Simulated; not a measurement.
# Computed properties of LiIn

```
Li In
1.0
     0.00000    3.40750    3.40750
     3.40750    0.00000    3.40750
     3.40750    3.40750    0.00000
Li In
2 2
Cartesian
  3.4075 3.4075 3.4075
  5.1112 5.1112 5.1112
  0.0000 0.0000 0.0000
  1.7037 1.7037 1.7037
```

Atom numbers follow the list: Li1, Li2, In3, In4.

Conventional cell: a = 6.815 Å, b = 6.815 Å, c = 6.815 Å, α = 90.00°, β = 90.00°, γ = 90.00°. Li (atom 1) is surrounded by 4 Li at 2.95 Å and 4 In at 2.95 Å. In (atom 3) is surrounded by 4 Li at 2.95 Å and 4 In at 2.95 Å.

Structure from Materials Project entry mp-22460 (possibly hypothetical), not relaxed further.

Spin–orbit coupling is left out, though it moves levels of the heavy atoms by tenths of an eV or more.

Levels of theory: DFT, r2SCAN, all-electron LAPW, scalar-relativistic; DFT, r2SCAN, PAW with the program's default frozen-core files, scalar-relativistic.

For LAPW: a Γ-centred 9×9×9 k mesh, Fermi–Dirac smearing of 0.05 eV, basis error target 1 meV/atom, no spin polarisation. PAW takes a cutoff of 500 eV at this cell (files made with PBE, cores remade for this functional). The runs share mesh, smearing and spin set-up. Values come from LAPW unless marked.

```json
{
  "Pressure at this cell": "0.19 GPa",
  "Band gap": "none: bands cross the Fermi level, a metal",
  "Density of states at the Fermi level (0.2 eV bin)": "0.33 states/eV per cell",
  "Löwdin charges (with 0.10 e of the cell spilling out of the atomic basis, so their sizes and signs hang on that basis)": "Li1 0.74, In3 -0.69 e",
  "Bader charges (from the PAW run)": "Li1 +0.87, In3 -0.87 e",
  "Volume per atom": "19.78 Å³"
}
```

Time and hardware: of two timed runs behind this (inputs of 4 atoms), the shorter needed 41 s of wall time and the longer 49 s, on one thread (processor not recorded). The program was a development build.
